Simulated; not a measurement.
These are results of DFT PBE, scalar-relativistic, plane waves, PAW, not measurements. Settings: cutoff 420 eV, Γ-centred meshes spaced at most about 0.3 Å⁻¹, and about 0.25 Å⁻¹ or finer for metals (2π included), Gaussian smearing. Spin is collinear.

Each guess is relaxed in cell and atoms at zero pressure, on a coarse mesh first where it starts far from rest and then on a converged one. The steps can't lower the symmetry of the start, but it can rise. Energies are static (0 K, no zero-point motion).

Two unrelaxed guesses for MoF6:

Guess 1. (collinear spin from parallel moments)

```
CELL_PARAMETERS angstrom
3.71288 0.00000 0.00000
0.00000 3.71288 0.00000
0.00000 0.00000 6.23809
ATOMIC_POSITIONS crystal
Mo 0.50000 0.50000 0.00000
F 0.00000 0.00000 0.16247
F 0.00000 0.00000 0.83753
F 0.25868 0.00000 0.00000
F 0.74132 0.00000 0.00000
F 0.00000 0.25868 0.00000
F 0.00000 0.74132 0.00000
```

Guess 2. (collinear spin from parallel moments)

```
CELL_PARAMETERS angstrom
0.00000 3.57800 3.57800
3.57800 0.00000 3.57800
3.57800 3.57800 0.00000
ATOMIC_POSITIONS crystal
Mo 0.00000 0.00000 0.00000
F 0.50000 0.50000 0.00000
F 0.50000 0.00000 0.50000
F 0.00000 0.00000 0.50000
F 0.00000 0.50000 0.00000
F 0.00000 0.50000 0.50000
F 0.50000 0.00000 0.00000
```

**Question.** Do they relax into the same structure? If not, which is lower?

**Answer.** No. Guess 2 ends lower, by 0.85 eV/atom. Guess 1: P4/mmm at 12.3 Å³/atom → P4/mmm at 21.8 Å³/atom; Guess 2: Fm-3m at 13.1 Å³/atom → Fm-3m at 9.6 Å³/atom. Counting F atoms around Mo (those within 1.25 times the shortest such distance or 1.15 times the sum of covalent radii; the shortest distance is added where it is long for a bond), the end of guess 1 has Mo 8 from 2.5 Å and the end of guess 2 has Mo 12. The end of guess 1 holds F–F pairs (shortest 1.43 Å); in the end of guess 2 the shortest F–F distance is 2.28 Å. End of guess 1. Conventional cell: a = 4.730 Å, c = 6.821 Å. Around Mo lie 8 F at 2.54 Å; around F on a site of symmetry 4mm lies 1 F at 1.43 Å; around F on a site of symmetry m2m lie 1 F at 1.87 Å, 2 F at 2.02 Å and 2 Mo at 2.54 Å. End of guess 2. Conventional cell: a = 6.448 Å. Mo is surrounded by 12 F at 2.28 Å; F has 2 Mo at 2.28 Å and 8 F at 2.28 Å.

Ends held by symmetry can be saddle points. Neither end is the lowest form computed: that has space group Pnma (No. 62), is reached from a Materials Project cell and lies 1.65 eV/atom below the better end. Weakly bound directions are ill-defined at this level, which has no dispersion term (P4/mmm), and this can change margins and order among such cells. Another magnetic order may lie lower. Some candidate types were left out of the draw beforehand, so a known form may be missing.
